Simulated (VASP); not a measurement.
The system is SbPt.

```
Pt Sb
1.0
     4.12000    0.00000    0.00000
    -2.06000    3.56802    0.00000
     0.00000    0.00000    5.47000
Pt Sb
2 2
Direct
  0.00000 0.00000 0.50000
  0.00000 0.00000 0.00000
  0.66667 0.33333 0.75000
  0.33333 0.66667 0.25000
```

| Item | Value |
| --- | --- |
| Program | VASP 6.6.1 |
| Task | single point |
| Functional | PBE |
| Potentials or basis | VASP PAW PBE potentials, release 64 (Pt, Sb) |
| Cutoff | 520 eV |
| k mesh | 8 × 8 × 5 |
| Occupations | fermi-dirac, width 0.05 eV |
| Spin | no spin polarisation |

On this cell: pressure 9.2 GPa; largest force under 0.003 eV/Å; band gap on the k mesh none (metal or under the smearing width).

The same run follows on a disturbed copy (atoms moved at random, drawn with an rms of 0.05 Å):

```
CELL_PARAMETERS angstrom
4.12000 0.00000 0.00000
-2.06000 3.56802 0.00000
0.00000 0.00000 5.47000
ATOMIC_POSITIONS crystal
Pt 0.00175 0.00410 0.49856
Pt 0.99068 0.99850 0.99591
Sb 0.65467 0.32161 0.74768
Sb 0.33154 0.67070 0.24422
```

Problem. What does the disturbed cell give?

Solution. The energy (extrapolated to zero smearing) moves by +3.4 meV/atom; pressure 9.3 GPa; largest force 0.398 eV/Å; band gap on the k mesh none (metal or under the smearing width).

Forces on the atoms (eV/Å):
```
Pt  -0.075 -0.152 -0.244
Pt   0.045 -0.100  0.175
Sb   0.070  0.389 -0.051
Sb  -0.039 -0.137  0.119
```

Stress tensor (GPa, compression positive):
```
10.16  0.20  0.03
 0.20  8.27 -0.04
 0.03 -0.04  9.45
```

Of two timed runs behind this (PBE single point; inputs of 4 atoms), the shorter needed 84 s of wall time and the longer 6.4 min, on one MPI rank of AMD EPYC 7R43 (Zen 3). Launch command: `mpirun -np 1 vasp_std > vasp.out`. The hosts were shared with other jobs.
